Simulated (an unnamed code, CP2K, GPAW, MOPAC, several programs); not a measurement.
BaAlGeH (P3m1) from semi-empirical methods to plane-wave DFT

BaAlGeH (P3m1) from a database of computed structures, relaxed with r2SCAN in the unnamed code, was computed with several methods. The symmetry is P3m1 (No. 156, trigonal); conventional cell a = 4.346 Å, c = 5.260 Å, 21.52 Å³ an atom. Around Ba lie 3 H at 2.61 Å and 6 Ge at 3.46–3.82 Å; around Al lie 1 H at 1.72 Å and 3 Ge at 2.55 Å; around Ge lie 3 Al at 2.55 Å and 6 Ba at 3.46–3.82 Å; around H lie 1 Al at 1.72 Å and 3 Ba at 2.61 Å. Calculated for a static, non-magnetic cell.

Space group P3m1 (No. 156). a = 4.346 Å, b = 4.346 Å, c = 5.260 Å, α = 90.00°, β = 90.00°, γ = 120.00°
```
atom  site  symmetry       x       y       z
  Ba    1b       3m.  0.3333  0.6667  0.1018
  Al    1a       3m.  0.0000  0.0000  0.6415
  Ge    1c       3m.  0.6667  0.3333  0.5543
   H    1a       3m.  0.0000  0.0000  0.9685
```

Gaps and times are for a single point on this cell; volume and bulk modulus come from each method's own relaxation or energy curve at fixed shape, which is too stiff where a cell has free coordinates or axes. Times are rough, from shared hosts (Arm Neoverse V2), and each method has its own mesh and cell size. A double dagger marks a value from a curve with shape and coordinates held. PM6 (MOPAC): levels, charges or heat of formation failed a check of plausibility, so no values are given. PM6 (MOPAC), PM7 (MOPAC) treat a cluster of cells at its zone centre, which samples few k points: where these miss a band edge, the gap comes out too large for that reason alone. Gaps from k meshes are read at a limited set of points (mesh, symmetry points, PBE's band edges), so each method's own least gap may be somewhat smaller. xTB and the PM methods were fitted mostly to molecules, and can miss a solid's gap by electronvolts. Minimal bases can be far off for gaps. GLLB-SC's gap includes the derivative discontinuity. d marks a direct gap, i an indirect one (no mark: not told apart), a dash a value that wasn't computed or didn't pass its checks.

| method | kind | gap (eV) | own volume (Å³/atom) | bulk modulus (GPa) | atoms computed | processor time |
| --- | --- | --- | --- | --- | --- | --- |
| light PBE (260 eV and a coarse mesh) | light plane-wave | 0.75 i | – | – | 4 | 1.9 s |
| PBE/SZV (CP2K) | small basis | 1.33 i | – | – | 4 | – |
| PM7 (MOPAC) | semi-empirical | 3.38 | – | – | 72 | – |
| PBE/DZVP (CP2K) | small basis | 0.63 i | 21.99‡ | 50‡ | 4 | – |
| PBE | semilocal | 0.75 i | 21.67 | 50‡ | 4 | 19 s |
| PM6 (MOPAC) | semi-empirical | – | – | – | 72 | – |
| r2SCAN | semilocal | 1.02 i | 21.52 | 55‡ | 4 | 41 s |
| GLLB-SC (GPAW) | model potential | 1.52 | – | – | 4 | – |
| PBE/single zeta (GPAW) | small basis | 0.74 i | – | – | 4 | – |

Against r2SCAN (1.02 eV) and with closed or daggered gaps left aside, the nearest gap at the points sampled is that of PBE (-0.27 eV) and the farthest that of PM7 (MOPAC) (+2.36 eV). r2SCAN is only a yardstick of convenience: semilocal gaps usually lie below measured ones, which GLLB-SC and hybrids aim to mend.

Volumes against r2SCAN's: PBE +0.7 %.

Runs without a result: GFN1-xTB (tblite) (single point), GFN2-xTB (tblite) (single point).

The runs are scalar-relativistic, without spin-orbit coupling.
